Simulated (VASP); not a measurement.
Set up this calculation in VASP 6.6.1, as the native input.

| Property | Result |
| --- | --- |
| Task | work function |
| Functional | PBE |
| Potentials or basis | VASP PAW PBE potentials, release 64 (Zr_sv, B) |
| Cutoff | 520 eV |
| k mesh | 9 × 9 × 1 |
| Occupations | gaussian, width 0.05 eV |
| Spin | no spin polarisation |
| Dipole correction | yes |
| Further INCAR settings | ALGO = Normal; EDIFF = 1e-06 |

The structure of Zr5B4 lies in POSCAR:

```
Zr5B4
1.0
    3.2880465325      0.0000000000      0.0000000000
   -1.6440232663      2.8475318260      0.0000000000
    0.0000000000      0.0000000000     25.7387150069
Zr B
5 4
Direct
    0.6666666667      0.3333333333      0.2913898381
    0.3333333333      0.6666666667      0.3956949191
    0.0000000000      0.0000000000      0.5000000000
    0.6666666667      0.3333333333      0.6043050809
    0.3333333333      0.6666666667      0.7086101619
    0.0000000000      0.0000000000      0.3435423786
    0.6666666667      0.3333333333      0.4478474595
    0.3333333333      0.6666666667      0.5521525405
    0.0000000000      0.0000000000      0.6564576214
```

The cell isn't the ideal one: the (1 1 1) slab of ZrB, cut from the database cell, not relaxed.

One way to write it, as run:

INCAR

```
ALGO = Normal
DIPOL = 0.5 0.5 0.500
EDIFF = 1E-6
ENCUT = 520
GGA = PE
IDIPOL = 3
ISIF = 2
ISMEAR = 0
LASPH = True
LCHARG = True
LDIPOL = True
LELF = True
LREAL = False
LVACPOTAV = True
LVHAR = True
LWAVE = False
NELM = 60
PREC = Accurate
SIGMA = 0.05
```

KPOINTS

```
k-points
0
Gamma
  9 9 1
```

Potentials or basis: VASP PAW PBE potentials, release 64 (Zr_sv, B).

Run with:

```console
$ cat potpaw_PBE.64/Zr_sv/POTCAR potpaw_PBE.64/B/POTCAR > POTCAR
$ mpirun -np 1 vasp_std > vasp.out
```

It gave:

```json
{
  "Largest force": "1.688 eV/Å",
  "Band gap on the k mesh": "none (metal or under the smearing width)",
  "Work function of the upper face": "4.08 eV",
  "Work function of the lower face": "4.08 eV"
}
```

Wall time 2.1 min on 1 thread of Intel(R) Xeon(R) 6975P-C (Granite Rapids), on a shared host, peak memory 0.36 GiB.
